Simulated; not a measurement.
MoS2 (P6_3/mmc) from a database of computed structures, relaxed with r2SCAN+rVV10, was run under altered settings. All numbers are computed, without spin polarisation but where a row says otherwise.

```xyz
6
Lattice="3.1730 0.0000 0.0000 -1.5865 2.7479 0.0000 0.0000 0.0000 12.4354" Properties=species:S:1:pos:R:3 pbc="T T T"
Mo    1.5865    0.9160    3.1091
Mo    0.0000    1.8319    9.3264
S     0.0000    1.8319    4.6648
S     1.5865    0.9160   10.8821
S     0.0000    1.8319    1.5533
S     1.5865    0.9160    7.7706
```

The base run's other keys:
```yaml
kpoints:
  mp_grid: { grid: [6, 6, 2] }
hamiltonian:
  xc: hse06
scf:
  occupations: { method: fixed }
  n_extra_bands: 5
```

It takes 21 iterations with 2105 plane waves at 420 eV and 14 k points, and leaves a mean stress of -2.37 GPa. The gap over this mesh is 1.477 eV. It ran on 4 threads of Arm Neoverse V2 (shared host).

Outcomes, with energy and stress as changes against the base:
```csv
setting,outcome,ΔF (meV/atom),Δ mean stress (GPa),gap on the mesh (eV),iterations,wall time
"PBE hybrid, exx coeff 0.1, omega 0.3 1/Å",converged,–,+3.0,1.094,18,19 s
"PBE hybrid, exx coeff 1.5, unscreened",refused,–,–,–,–,0.03 s
scf.occupations: methfessel_paxton 0.001,converged,0.0,0.0,1.477,25,23 s
```
A dash marks a value that wasn't obtained or can't be compared. Stress is positive in compression. The base took 20 s. The base's mesh is coarse for a hybrid, so its own values aren't converged.

- PBE hybrid, exx coeff 0.1, omega 0.3 1/Å. That is 10 % exact exchange, screened with ω = 0.3 1/Å, against HSE06's 25 % screened at 0.208 1/Å. The mean stress moves by +3.0 GPa and the gap on the mesh by -0.383 eV (to 1.094). Totals of different functionals aren't comparable.
- PBE hybrid, exx coeff 1.5, unscreened. It is rejected at once. Error: invalid value for `hamiltonian.xc.exx.coeff`: must be finite and in (0, 1]; got 1.5

Within 1 meV an atom, 0.1 GPa and 0.005 eV of the base stay: scf.occupations: methfessel_paxton 0.001.

The runs are scalar-relativistic, without spin-orbit coupling.

The stress of a hybrid is loosely converged in these runs.

The meshes of the hybrids are coarse, so their gaps aren't converged to the digits shown.
